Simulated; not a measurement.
## NiS under changes of volume

One of the cells (13.562 Å³/atom); the others are scaled copies at fixed shape and fractional positions:

```xyz
4
Lattice="3.4250 0.0000 0.0000 -1.7125 2.9661 0.0000 0.0000 0.0000 5.3400" Properties=species:S:1:pos:R:3 pbc="T T T"
Ni    0.0000    0.0000    2.6700
Ni    0.0000    0.0000    0.0000
S     1.7125    0.9887    4.0050
S     0.0000    1.9774    1.3350
```

```yaml
Program: an electronic-structure code
Functional: PBEsol
Potentials_or_basis: all-electron LAPW, scalar-relativistic
Cutoff: 267 eV (chosen from the basis error)
Basis_error_allowed: 0.001 eV/atom
k_mesh: 9 × 9 × 5
Occupations: fermi-dirac, width 0.05 eV
Spin: collinear spin, ferromagnetic start
Starting_moments: "[1.0, 1.0, 0.0, 0.0] μB"
```

```tsv
volume (Å³/atom)	energy over the lowest point (meV/atom)	pressure (GPa)
12.749	0.00	0.1
13.020	2.66	-3.1
13.291	10.39	-5.9
13.562	?	?
13.834	38.85	-10.7
14.105	58.61	-12.6
14.376	81.50	-14.3
```

What does the run at 13.562 Å³/atom give?

Energy over the lowest point 22.63 meV/atom; pressure -8.4 GPa.

Worked out: A Birch-Murnaghan fit of order 3 (a polynomial in V^(-2/3)) to the other rows has its minimum at 12.75 Å³/atom with B0 = V·E''(V) = 158 GPa and B' = 4.6 at fixed shape and positions, which overstates the stiffness. It gives 22.59 meV/atom at 13.562 Å³/atom, against the run's 22.63, and -dE/dV = -8.4 GPa, against -8.4.

Energies are extrapolated to zero smearing.

Caveats: the starting moments weren't kept.

Run times: 7 timed runs behind this (PBEsol single point; inputs of 4 atoms) needed 27 to 33 s of wall time each (median 29 s), on 4 threads of Intel Xeon Platinum 8375C (Ice Lake). Launch command: `dft run input.yaml --threads 4 --pin off --max-ram 12288MiB --backend cpu --events-out ev --progress --plain --runs-dir out`. The hosts were shared, and the program was a development build.
